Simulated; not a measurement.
Input file:

```yaml
crystal:
  lattice:
    - [4.1274424757, 0.0, 0.0]
    - [0.0, 4.1274424757, 0.0]
    - [0.0, 0.0, 4.1274424757]
  atoms:
    - { symbol: Cu, position: [0.0, 0.0, 0.0] }
    - { symbol: Au, position: [0.0, 0.5, 0.5] }
    - { symbol: Au, position: [0.5, 0.0, 0.5] }
    - { symbol: Au, position: [0.5, 0.5, 0.0] }
basis:
  ecutwfc: 420
kpoints:
  mp_grid: { grid: [10, 10, 10] }
hamiltonian:
  xc: pbe
scf:
  occupations: { method: gaussian, width: 0.1 }
output:
  forces: true
  stress: true
  eigenvalues: true
```

It can be run as
```bash
dft run input.yaml --threads 1 --pin off --backend cpu --events-out ev --progress --plain --runs-dir out  # memory cap (--max-ram) not shown
```

Level of theory: DFT PBE, scalar-relativistic, plane waves, PAW.

Abridged output:

```
Pseudopotentials: kind: paw
Pseudopotential: Cu, paw, valence charge 19, recommended cutoff 420 eV (normal)
Pseudopotential: Au, paw, valence charge 19, recommended cutoff 420 eV (normal)
Functional definition: PBE
Crystal: 4 atoms, lattice volume = 70.314 Å³
Basis set: ecut = 420 eV, 1357 PW (Γ), exchange–correlation on 60×60×60 points (8 copies of the dense FFT grid, shifted against one another)
Bands: 46, of which v1, the nominal top of the filled ones, is band 38 counted from 1 (37 counted from 0)
Symmetry: 48 space group operations
Space group: Pm-3m (ITA 221), of the structure as read, at distance tolerance 4.1e-5 Å
k-points: 56 of 1000
Initial density: superposition of atomic densities (neutral atoms: chi_scale 0, normalization atom), corrected by the library's trained network
Initial wavefunctions: pseudopotential atomic-orbital guess
Functional: x = pbe(κ = 0.804, μ = 0.21951497), c = pbe(β = 0.06672455)
SCF iter   1: F=—  HF=-46073.151905 eV  |F-HF|=—  |Δ(HF+E_count)|=         —  Δρ=2.65e-3  dr2=4.53e-3  ethr=1.77e-3  ⟨swp⟩=6.1  Hψ=8588  notcnv=0  defer=38
SCF iter   2: F=—  HF=-46073.153477 eV  |F-HF|=—  |Δ(HF+E_count)|=   1.57e-3  Δρ=1.06e-3  dr2=8.04e-4  ethr=5.96e-6  ⟨swp⟩=2.1  Hψ=4704  notcnv=0  defer=46
SCF iter   3: F=—  HF=-46073.153554 eV  |F-HF|=—  |Δ(HF+E_count)|=   7.74e-5  Δρ=5.17e-4  dr2=2.62e-4  ethr=1.06e-6  ⟨swp⟩=2.7  Hψ=4305  notcnv=0  defer=46
SCF iter   4: F=—  HF=-46073.153544 eV  |F-HF|=—  |Δ(HF+E_count)|=   1.05e-5  Δρ=1.45e-4  dr2=1.60e-5  ethr=3.45e-7  ⟨swp⟩=2.0  Hψ=2705  notcnv=0  defer=46
SCF iter   5: F=—  HF=-46073.153557 eV  |F-HF|=—  |Δ(HF+E_count)|=   1.32e-5  Δρ=3.93e-5  dr2=7.77e-7  ethr=2.11e-8  ⟨swp⟩=2.0  Hψ=3140  notcnv=0  defer=46
SCF iter   6: F=—  HF=-46073.153557 eV  |F-HF|=—  |Δ(HF+E_count)|=   2.00e-8  Δρ=9.58e-6  dr2=8.91e-8  ethr=1.32e-10  ⟨swp⟩=8.6  Hψ=11423  notcnv=0
SCF iter   7: F=-46073.153557 eV  HF=-46073.153557 eV  |F-HF|=1.24e-8  |Δ(HF+E_count)|=   3.86e-9  Δρ=4.29e-6  dr2=1.82e-8  ethr=1.17e-10  ⟨swp⟩=3.9  Hψ=7557  notcnv=0
SCF 1 converged in 7 iterations: F = -46073.153557 eV  dr2 = 1.82e-8
SCF converged after 7 iterations
Free energy (F): -46073.153557 eV
Harris-Foulkes:  -46073.153557 eV  (|F-HF|=1.24e-8)
Internal energy: -46073.148358 eV  (E = F + TS)
E sigma→0 (E₀):  -46073.150958 eV
Entropy (-TS):   -0.005198 eV (-1.300 meV/atom)
Fermi energy:    17.224875 eV
--- Per-component energies (eV) ---
  E_band       = -1137.050946
  E_kinetic    = 2108.097584
  E_local      = -10007.244487  (includes V_loc(G=0)·N_el)
  E_nonlocal   = 620.990487
  E_hartree    = 4314.185791
  E_xc         = -769.739183
  E_vxc        = -936.016497  (∫ρ·V_xc dr)
  E_paw        = -30790.712582  (= ΣΔE_a)
  E_vpaw       = -1551.244297  (= ΣTr[D̂ρ^β])
  E_aug_tail   = 0.004445  (compensation charges beyond the density's cutoff)
  E_ewald      = -11548.730414
  E_smearing   = -0.005198  (= −TS)
--- Forces (eV/Å), atoms counted from 1 ---
  atom   1  Cu     0.00000000     0.00000000     0.00000000
  atom   2  Au     0.00000000     0.00000000     0.00000000
  atom   3  Au     0.00000000     0.00000000     0.00000000
  atom   4  Au     0.00000000     0.00000000     0.00000000
--- Stress (GPa, compression-positive) ---
       -6.889828       0.000000       0.000000
        0.000000      -6.889828       0.000000
        0.000000       0.000000      -6.889828
  P = ⅓ Tr σ = -6.8898 GPa (-68.898 kbar)
--- Band table (eV; the first three rows and the last of 56) ---
  k-point 0: bands = ["-94.5487", "-88.0525", "-88.0425", "-88.0425", "-51.9440", "-51.9440", "-51.9440", "-39.5580", "-39.5580", "-39.5580", "-39.4696", "-39.4696", "-39.4696", "-39.4281", "-39.4281", "-39.4281", "8.3625", "10.7273", "11.4199", "11.4199", "11.4199", "11.5198", "11.5198", "13.5544", "13.5544", "13.5544", "14.5926", "14.5926", "15.3561", "15.6816", "15.6816", "15.6816", "15.7231", "15.7231", "15.8982", "15.8982", "15.8982", "18.5161", "18.5161", "18.5161", "22.3951", "22.3951", "23.1876", "26.7355", "26.7355", "26.7355"]
  k-point 1: bands = ["-94.5487", "-88.0523", "-88.0428", "-88.0425", "-51.9440", "-51.9440", "-51.9440", "-39.5562", "-39.5562", "-39.5549", "-39.4700", "-39.4700", "-39.4697", "-39.4313", "-39.4294", "-39.4294", "8.4704", "10.7888", "11.4473", "11.4726", "11.4726", "11.5355", "11.5967", "13.5152", "13.5652", "13.5652", "14.5272", "14.6039", "15.2892", "15.4274", "15.4274", "15.6817", "15.6867", "15.7038", "15.8173", "15.8173", "15.8982", "17.7531", "18.8807", "18.8807", "22.3753", "22.6937", "23.7266", "26.6838", "26.7142", "26.7142"]
  k-point 2: bands = ["-94.5487", "-88.0517", "-88.0434", "-88.0425", "-51.9440", "-51.9440", "-51.9440", "-39.5514", "-39.5514", "-39.5461", "-39.4714", "-39.4714", "-39.4699", "-39.4408", "-39.4329", "-39.4329", "8.7874", "10.9608", "11.5242", "11.5704", "11.6291", "11.6291", "11.8177", "13.4076", "13.5853", "13.5853", "14.3382", "14.6315", "14.8636", "14.8636", "15.0912", "15.5750", "15.6559", "15.6592", "15.6592", "15.6821", "15.8983", "16.3824", "19.7204", "19.7204", "22.3212", "22.5382", "25.5297", "26.2913", "26.2913", "26.6033"]
  k-point 55: bands = ["-94.5487", "-88.0459", "-88.0459", "-88.0459", "-51.9441", "-51.9441", "-51.9441", "-39.6085", "-39.5327", "-39.5327", "-39.5327", "-39.4461", "-39.4461", "-39.4248", "-39.4248", "-39.4248", "10.8750", "10.9279", "10.9279", "10.9279", "12.8125", "12.8125", "12.8125", "13.5223", "13.5223", "13.5223", "13.9648", "13.9648", "15.3873", "15.3873", "15.3873", "15.7264", "15.7264", "15.7264", "15.7601", "15.7601", "16.6075", "16.6499", "16.6499", "16.6499", "19.7404", "19.7404", "19.7404", "20.8523", "31.9229", "32.2377"]
```

Self-consistency was reached.

Spin–orbit coupling is left out, which can shift energies with elements as heavy as these.

The PBE single point behind this (4 atoms in its input) took 8.5 s (wall time) on one thread (processor not recorded). The program was a development build.
